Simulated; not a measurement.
Property card for Al$_{6}$Ru

These are results of an electronic-structure code, DFT PBE, scalar-relativistic, plane waves, PAW, not measurements.

Settings: cutoff 420 eV, Γ-centred mesh 8×8×4 on the computed 14-atom cell, Gaussian smearing of 0.10 eV; no spin polarisation.

The structure is relaxed at this level of theory with its symmetry kept. Whether it is the stable form of this composition wasn't checked.

```cif
data_structure
_symmetry_space_group_name_H-M 'Cmcm'
_symmetry_Int_Tables_number 63
_cell_length_a 7.4951
_cell_length_b 6.5800
_cell_length_c 9.0188
_cell_angle_alpha 90.000
_cell_angle_beta 90.000
_cell_angle_gamma 90.000
_cell_volume 444.79
loop_
_atom_site_label
_atom_site_type_symbol
_atom_site_symmetry_multiplicity
_atom_site_Wyckoff_symbol
_atom_site_fract_x
_atom_site_fract_y
_atom_site_fract_z
_atom_site_occupancy
Al1 Al 8 e 0.31924 0.00000 0.00000 1
Al2 Al 8 f 0.50000 0.64232 0.09883 1
Al3 Al 8 g 0.31984 0.29828 0.25000 1
Ru1 Ru 4 c 0.50000 0.96433 0.25000 1
```

* Space group: Cmcm (No. 63)
* Volume per atom: 15.89 Å³
* Formation energy from the elements' standard states (uncorrected): -0.316 eV/atom
* Kohn–Sham band gap: none (metal)
* Density of states at the Fermi level: 3.46 states/eV per cell
* Löwdin character within 0.5 eV of the Fermi level: Al 3p 53 %, Al 3s 22 %, Ru 4d 18 %, unprojected 5 %
* Bulk modulus: 110 GPa
* Its pressure derivative: 4.3

Cost: 9 runs of about 59 core-minutes in all, on Intel Xeon Processor @ 2.50GHz (Skylake/Cascade Lake) (shared hosts).